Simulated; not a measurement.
Level of theory: DFT PBE, scalar-relativistic, plane waves, PAW. Settings: cutoff 420 eV, Γ-centred meshes spaced at most about 0.3 Å⁻¹, and about 0.25 Å⁻¹ or finer for metals (2π included), Gaussian smearing. No spin polarisation.

These are static total energies at zero pressure.

Compare these two cells of Li₃Pb, each relaxed at this level.

A.

```cif
data_structure
_symmetry_space_group_name_H-M 'R-3c:H'
_symmetry_Int_Tables_number 167
_cell_length_a 8.0290
_cell_length_b 8.0290
_cell_length_c 8.1868
_cell_angle_alpha 90.000
_cell_angle_beta 90.000
_cell_angle_gamma 120.000
_cell_volume 457.05
loop_
_atom_site_label
_atom_site_type_symbol
_atom_site_symmetry_multiplicity
_atom_site_Wyckoff_symbol
_atom_site_fract_x
_atom_site_fract_y
_atom_site_fract_z
_atom_site_occupancy
Li1 Li 18 e 0.38736 0.05403 0.58333 1
Pb1 Pb 6 b 0.00000 0.00000 0.50000 1
```

B.

```cif
data_structure
_symmetry_space_group_name_H-M 'Pm-3m'
_symmetry_Int_Tables_number 221
_cell_length_a 4.2909
_cell_length_b 4.2909
_cell_length_c 4.2909
_cell_angle_alpha 90.000
_cell_angle_beta 90.000
_cell_angle_gamma 90.000
_cell_volume 79.00
loop_
_atom_site_label
_atom_site_type_symbol
_atom_site_symmetry_multiplicity
_atom_site_Wyckoff_symbol
_atom_site_fract_x
_atom_site_fract_y
_atom_site_fract_z
_atom_site_occupancy
Li1 Li 3 c 0.00000 0.50000 0.50000 1
Pb1 Pb 1 a 0.00000 0.00000 0.00000 1
```

Question: Which would you expect to be lower, and how large is the difference?

Answer: A is lower, by 47 meV/atom. A has space group R-3c (No. 167), 19.0 Å³/atom and no gap on its mesh; B has the Cu3Au (L1_2) type, space group Pm-3m (No. 221), 19.8 Å³/atom and no gap. The denser one is the lower, and pressure would at first widen the difference. In A, around Li lie 4 Li at 2.73–2.83 Å, 4 Pb at 3.00–3.04 Å and 4 Li at 3.22 Å; Pb is surrounded by 12 Li at 3.00–3.04 Å. In B, Li is surrounded by 4 Pb at 3.03 Å and 8 Li at 3.03 Å; Pb is surrounded by 12 Li at 3.03 Å. Origin: A, invented, then shaken at random and relaxed again; B, invented. The lowest form computed isn't among them: it has the BiF3 (D0_3) type, space group Fm-3m (No. 225), 18.8 Å³/atom, is reached from a cell as deposited in COD and lies 39 meV/atom below the best shown. Checks on A: no imaginary mode at Γ (other wave vectors untested).

These runs have no spin–orbit coupling, which can matter for Pb. Cells relaxed within their symmetry can be saddle points. Some types were kept out of the candidates beforehand, so the set may lack a known form.
